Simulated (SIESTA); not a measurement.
Runs of SIESTA 5.4.2 on LaN. It takes space group P4/nmm (No. 129, tetragonal). The conventional cell has a = 4.458 Å, b = 4.458 Å, c = 3.756 Å, α = 90.00°, β = 90.00°, γ = 90.00°. La (site symmetry 4mm) has 4 N at 2.44 Å as nearest neighbours. N (site symmetry -4m2) is surrounded by 4 La at 2.44 Å. The cell comes from a database or a generator and needn't be the stable form of this composition.

```csv
level,potentials or basis,gap on the mesh (eV),pressure (GPa),largest force (eV/Å)
AM05,"PseudoDojo 0.4 standard (PBEsol files), DZP (energy shift 0.003 Ry; two zetas on semicore shells)",1.09,4.0,0.54
LDA,"PseudoDojo 0.4 standard (PBE and LDA files), DZP (energy shift 0.003 Ry; two zetas on semicore shells)",1.04,1.4,0.49
vdW-DF-cx,"PseudoDojo 0.4 standard (PBE files), DZP (energy shift 0.003 Ry; two zetas on semicore shells)",1.11,(b),(d)
BLYP,"PseudoDojo 0.4 standard (PBE files), DZP (energy shift 0.003 Ry; two zetas on semicore shells)",1.20,13.3,(a)
PBEsol,"PseudoDojo 0.4 standard (PBEsol files), DZP (energy shift 0.003 Ry; two zetas on semicore shells)",(c),3.7,0.57
```

Alike in all rows: task band structure; no spin polarisation; cell as given; k mesh 6 × 6 × 7; smearing fermi-dirac 0.05 eV; grid cutoff 800 Ry; energy shift 0.003 Ry.

Q: Estimate the missing entries.

A: (a) 0.87; (b) 4.3; (c) 1.08; (d) 0.76.

Caveats: spin-orbit coupling is left out, which moves the levels of the heavy elements; the basis of atomic orbitals isn't converged, which shifts pressures, moduli and gaps; the potentials were made for another functional, which shifts forces and pressure (some runs).

A k mesh can miss the band edges, and the runs leave out spin-orbit coupling on La.

Wall-clock times with 4 atoms in the input: LDA band structure, 2.5 min; BLYP band structure, 6.1 min; AM05 band structure, 6.3 min; PBEsol band structure, 6.6 min; vdW-DF-cx band structure, 9.7 min. They ran on one thread of Arm Neoverse V1 or Intel Xeon at 2.5 GHz (Skylake/Cascade Lake). Launch command of the longest: `siesta < LaN.fdf > LaN.out 2>&1`. This isn't a like-for-like benchmark. The hosts were shared, so the times are rough.
